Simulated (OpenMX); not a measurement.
Crystal: PbO (Litharge).

```xyz
4
Lattice="3.9900 0.0000 0.0000 0.0000 3.9900 0.0000 0.0000 0.0000 5.0100" Properties=species:S:1:pos:R:3 pbc="T T T"
Pb    1.9950    0.0000    3.8076
Pb    0.0000    1.9950    1.2024
O     1.9950    1.9950    0.0000
O     0.0000    0.0000    0.0000
```

Base run:

| Item | Value |
| --- | --- |
| Program | OpenMX 3.8.5 |
| Functional | PBE |
| Potentials or basis | OpenMX 2013 PBE set, Pb8.0-s3p2d2f1, O6.0-s2p2d1, grid cutoff 500 Ry |
| k mesh | 7 × 7 × 7 |
| Occupations | fermi-dirac, width 0.05 eV |
| Spin | no spin polarisation |

Its results: band gap on the k mesh 1.31 eV, indirect (least direct gap 2.25 eV); pressure 4.2 GPa; largest force 0.364 eV/Å.

Task: The run is repeated on the same cell with these changes: potentials or basis from OpenMX 2013 PBE set, Pb8.0-s3p2d2f1, O6.0-s2p2d1, grid cutoff 500 Ry to OpenMX 2013 PBE set, Pb8.0-s3p2d2, O6.0-s2p2, grid cutoff 500 Ry. What comes out?

Result: Band gap on the k mesh 1.28 eV, indirect (least direct gap 2.20 eV); pressure 7.3 GPa; largest force 0.856 eV/Å.

Caveats: spin-orbit coupling is left out, which as a rule narrows the gap of such compounds by several tenths of an eV; the basis of atomic orbitals isn't converged, which shifts pressures, moduli and gaps; an odd mesh through Γ misses points on the zone boundary, where band edges often lie (some runs); the mesh misses the band edges, which the band path finds closer together (some runs).

Not every run made on this cell is shown here.

Wall times with 4 atoms in the input: PBE band structure, 3.7 min on one thread of Intel Xeon 6975P-C (Granite Rapids); PBE single point, 4.9 min on one thread of Arm Neoverse V1. Launch command: `openmx PbO.dat -nt 1 > PbO.std`. The times give a sense of scale, and aren't a controlled comparison. The hosts were shared with other jobs, which can slow a run.
